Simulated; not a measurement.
TlI: the effect of functional

TlI:

```
Tl I
1.0
     4.25324    0.00000    0.00000
     0.00000    4.25324    0.00000
     0.00000    0.00000    4.25324
Tl I
1 1
Direct
  0.00000 0.00000 0.00000
  0.50000 0.50000 0.50000
```

The cell isn't the ideal one: volume scaled by 1.04.

Alike in all runs:

```yaml
Program: an electronic-structure code
Task: single point
Potentials_or_basis: all-electron LAPW, scalar-relativistic
Cutoff: 123 eV (chosen from the basis error)
Basis_error_allowed: 0.001 eV/atom
k_mesh: 6 × 6 × 6
Occupations: fermi-dirac, width 0.05 eV
Spin: no spin polarisation
```

Task: One run gave: gap on the mesh 1.59 eV; pressure -2.7 GPa. Which functional did it use?
A. LDA
B. r2SCAN
C. PBEsol

Result: A.

```tsv
functional	gap on the mesh (eV)	pressure (GPa)
LDA	1.59	-2.7
PBEsol	1.65	-1.5
r2SCAN	2.09	-0.1
```

Caveats: spin-orbit coupling is left out, which as a rule narrows the gap of such compounds by several tenths of an eV.

A k mesh can miss the band edges.

Time and hardware: 3 timed runs behind this (inputs of 2 atoms) took 4 to 5.8 s of wall time each, on one thread of Intel Xeon Platinum 8488C (Sapphire Rapids). The hosts were shared, so the times are rough. The program was a development build.
